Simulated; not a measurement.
The system is YbB6.

```
Yb B
1.0
     4.14440    0.00000    0.00000
     0.00000    4.14440    0.00000
     0.00000    0.00000    4.14440
Yb B
1 6
Direct
  0.00000 0.00000 0.00000
  0.50000 0.50000 0.79300
  0.50000 0.50000 0.20700
  0.50000 0.79300 0.50000
  0.79300 0.50000 0.50000
  0.50000 0.20700 0.50000
  0.20700 0.50000 0.50000
```

* Program: an electronic-structure code
* Task: relaxation of cell and atoms
* Functional: PBE
* Potentials or basis: built-in PAW
* Cutoff: 420 eV (not typed: the program's choice for these potentials)
* k mesh: 7 × 7 × 7
* Occupations: fermi-dirac, width 0.05 eV
* Spin: collinear spin, ferromagnetic start
* Starting moments: [1.0, 0.0, 0.0, 0.0, 0.0, 0.0, 0.0] μB

At the start: volume 10.17 Å³/atom.

**Question.** How do energy, volume and symmetry change on relaxing?

**Answer.** It ends after 7 steps and the volume is 10.01 Å³/atom (-1.5 %); space group Pm-3m (No. 221, to 0.05 Å); moment 0.00 μB per cell.

The path:
```csv
step,energy change (eV),largest force (eV/Å),volume (Å³)
1,0.0000,1.6257,71.18
2,-0.1048,0.8213,69.95
3,-0.1354,0.0048,69.93
4,-0.1353,0.0030,70.14
5,-0.1334,0.0038,70.14
6,-0.1335,0.0001,70.10
7,-0.1335,0.0001,70.10
```

Final structure:
```cif
data_structure
_symmetry_space_group_name_H-M 'P 1'
_symmetry_Int_Tables_number 1
_cell_length_a 4.1233
_cell_length_b 4.1233
_cell_length_c 4.1233
_cell_angle_alpha 90.000
_cell_angle_beta 90.000
_cell_angle_gamma 90.000
_cell_volume 70.10
loop_
_atom_site_label
_atom_site_type_symbol
_atom_site_fract_x
_atom_site_fract_y
_atom_site_fract_z
_atom_site_occupancy
Yb1 Yb 0.00000 0.00000 0.00000 1
B1 B 0.50000 0.50000 0.79951 1
B2 B 0.50000 0.50000 0.20049 1
B3 B 0.50000 0.79951 0.50000 1
B4 B 0.79951 0.50000 0.50000 1
B5 B 0.50000 0.20049 0.50000 1
B6 B 0.20049 0.50000 0.50000 1
```

Caveat: the plane-wave basis is chosen anew once the cell has moved, so the energies of steps on either side of that aren't comparable; without U or exact exchange the f levels are misplaced, which can shift volumes; the starting moments weren't kept.

Timing: the PBE cell relaxation behind this (7 atoms in its input) took 19 s (wall time) on 4 threads of AMD EPYC 7R43 (Zen 3), with a peak memory of 0.5 GiB. Launch command: `dft run input.yaml --threads 4 --pin off --max-ram 11264MiB --backend cpu --events-out ev --progress --plain --runs-dir out`. The host was shared with other jobs. The program was a development build.
